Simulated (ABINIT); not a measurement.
Runs of ABINIT 10.8.3 (patched build) on Ge2Mo. It takes space group I4/mmm (No. 139, tetragonal). The conventional cell has a = 3.320 Å, b = 3.320 Å, c = 8.186 Å, α = 90.00°, β = 90.00°, γ = 90.00°. Mo (site symmetry 4/mmm) has 10 Ge at 2.70 to 2.77 Å as nearest neighbours. Around Ge (site symmetry 4mm) lie 5 Ge at 2.65 to 2.76 Å and 5 Mo at 2.70 to 2.77 Å. The cell comes from a database or a generator and needn't be the stable form of this composition.

```tsv
level	potentials or basis	k mesh	cutoff (eV)	fine-grid cutoff	mesh quality	gap on the mesh (eV)	pressure (GPa)	largest force (eV/Å)
PBEsol	JTH PAW PBE v2.0	7 × 7 × 7	599	1197.3 eV	coarse	none	-2.3	(a)
PBEsol	PseudoDojo NC SR PBEsol v0.4.1 standard	7 × 7 × 7	1088	-	coarse	none	-2.1	0.04
PBE	PseudoDojo NC SR PBE v0.5 standard	11 × 11 × 11	1088	-	not flagged	none	4.2	0.12
PBE	unnamed-code NC PBE	11 × 11 × 11	1088	-	not flagged	none	4.0	0.11
PBE	PseudoDojo NC SR PBE v0.4.1 standard	11 × 11 × 11	1088	-	not flagged	none	4.2	0.12
PBEsol	PseudoDojo NC SR PBEsol v0.4 stringent	7 × 7 × 7	1687	-	coarse	none	-2.2	0.04
PBE	SG15 NC PBE v1.2	11 × 11 × 11	599	-	not flagged	none	4.2	0.12
PBE	SPMS NC PBE v1.0	11 × 11 × 11	707	-	not flagged	none	(b)	0.12
```

Alike in all rows: task single point; no spin polarisation; cell as given; smearing fermi-dirac 0.05 eV.

Problem. Fill in the values left out.

Solution. (a) 0.05; (b) 4.1.

Caveats: some runs use coarse meshes; the PAW data sets were made with another functional, which shifts forces and pressure a little (some runs).

A k mesh can miss the band edges, and the runs leave out spin-orbit coupling on Ge, Mo.

A gap of «none» marks a metal or a gap under the smearing width.

The runs don't all hold the same shells in valence.

Wall-clock times with 3 atoms in the input: PBEsol single point (3 runs), 84 s to 6.6 min each on one thread of Intel Xeon 6975P-C (Granite Rapids); PBE single point (5 runs), 3.5 to 11 min each on one thread of Arm Neoverse V2. Launch command: `abinit run.abi > log 2>&1`. This isn't a like-for-like benchmark. The hosts were shared with other jobs.
